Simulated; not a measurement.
SnO (Pmn2_1) from a database of computed structures, relaxed with r2SCAN+rVV10. It is orthorhombic, Pmn2_1 (No. 31); conventional cell a = 3.303 Å, b = 5.758 Å, c = 4.001 Å, 19.02 Å³ an atom. Sn has 3 O at 2.12–2.13 Å; O has 3 Sn at 2.12–2.13 Å.

3 runs of a plane-wave code on this cell differ in the functional (and in the settings that go with it). Levels are in eV from each run's valence top; v1 is the last filled band, c1 the first empty one.

Run A, mean stress +1.0 GPa (compression positive):

| point | v4 | v3 | v2 | v1 | c1 | c2 |
| --- | --- | --- | --- | --- | --- | --- |
| Γ | -4.03 | -2.95 | -2.37 | 0.00 | 3.43 | 3.65 |
| X | -3.00 | -3.00 | -1.31 | -1.31 | 2.91 | 2.91 |
| S | -3.03 | -3.03 | -1.04 | -1.04 | 2.31 | 2.31 |
| Y | -4.07 | -2.97 | -1.95 | -1.70 | 3.78 | 4.76 |

Run B, mean stress +0.6 GPa (compression positive):

| point | v4 | v3 | v2 | v1 | c1 | c2 |
| --- | --- | --- | --- | --- | --- | --- |
| Γ | -4.69 | -3.39 | -2.90 | 0.00 | 4.66 | 4.78 |
| X | -3.60 | -3.60 | -1.39 | -1.39 | 4.05 | 4.05 |
| S | -3.62 | -3.62 | -1.09 | -1.09 | 3.41 | 3.41 |
| Y | -4.40 | -3.41 | -2.36 | -2.02 | 5.01 | 6.05 |

Run C, mean stress -1.9 GPa (compression positive):

| point | v4 | v3 | v2 | v1 | c1 | c2 |
| --- | --- | --- | --- | --- | --- | --- |
| Γ | -3.84 | -2.76 | -2.17 | 0.00 | 2.96 | 3.18 |
| X | -2.78 | -2.78 | -1.30 | -1.30 | 2.53 | 2.53 |
| S | -2.82 | -2.82 | -1.04 | -1.04 | 1.96 | 1.96 |
| Y | -4.08 | -2.78 | -1.81 | -1.58 | 3.29 | 4.30 |

Task: Match the runs to LDA, r2SCAN, PBE0.

Result: A is r2SCAN, B is PBE0, C is LDA. In order of the gap: LDA 1.36, r2SCAN 1.70, PBE0 2.73 eV.

No spin polarisation and no zero-point or thermal motion.

Spin-orbit coupling is left out, which matters wherever the heavy atoms make up the band edges.

The program warns that its thresholds are loose for a hybrid's stress.

The meshes of the hybrids are coarse, so their gaps aren't converged to the digits shown.

Time and hardware: 6 timed runs behind this (inputs of 4 atoms) took 5.3 s to 2.3 min of wall time each (median 42 s), on 2 threads of Arm Neoverse V2. Of these: LDA single point, 5.3 s; PBE band structure, 8.8 s; r2SCAN single point, 15 s; r2SCAN+rVV10 relaxation, 2.1 min; PBE0 single point, 2.3 min. Launch command: `dft run input.yaml --threads 2 --pin off --max-ram 2211MiB --backend cpu --events-out ev --progress --plain --runs-dir out`. Each time covers all that its run computed. The hosts were shared, so the times are rough. The program was a development build.
